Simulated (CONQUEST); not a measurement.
## HfTc under changes of volume

One of the cells (17.483 Å³/atom); the others are scaled copies at fixed shape and fractional positions:

```
Hf Tc
1.0
     3.27000    0.00000    0.00000
     0.00000    3.27000    0.00000
     0.00000    0.00000    3.27000
Hf Tc
1 1
Cartesian
  0.0000 0.0000 0.0000
  1.6350 1.6350 1.6350
```

| Item | Value |
| --- | --- |
| Program | CONQUEST 1.3 |
| Functional | PBE |
| Potentials or basis | PseudoDojo NC PBE, DZP, grid of 32 × 32 × 32 points |
| k mesh | 8 × 8 × 8 |
| Occupations | fermi-dirac, width 0.05 eV |
| Spin | no spin polarisation |

| volume (Å³/atom) | energy over the lowest point (meV/atom) | pressure (GPa) |
| --- | --- | --- |
| 16.434 | 49.56 | 14.4 |
| 16.784 | 24.03 | 9.7 |
| 17.133 | 6.94 | 5.8 |
| 17.483 | 0.00 | 0.9 |
| 17.833 | 2.23 | -2.6 |
| 18.182 | ? | ? |
| 18.532 | 26.38 | -8.2 |

Task: What does the run at 18.182 Å³/atom give?

Result: Energy over the lowest point 11.62 meV/atom; pressure -5.5 GPa.

Worked out: A Birch-Murnaghan fit of order 3 (a polynomial in V^(-2/3)) to the other rows has its minimum at 17.60 Å³/atom with B0 = V·E''(V) = 186 GPa and B' = 4.0. It gives 10.69 meV/atom at 18.182 Å³/atom, against the run's 11.62, and -dE/dV = -5.7 GPa, against -5.5.

Energies are extrapolated to zero smearing.

Caveats: the basis of atomic orbitals isn't converged, which shifts pressures, moduli and gaps.

Time and hardware: 7 timed runs behind this (PBE equation of state) took 87 to 92 s of wall time each (median 89 s), on one thread of Intel Xeon Platinum 8488C (Sapphire Rapids). Launch command: `OMP_NUM_THREADS=1 Conquest`. The hosts were shared with other jobs, which can slow a run.
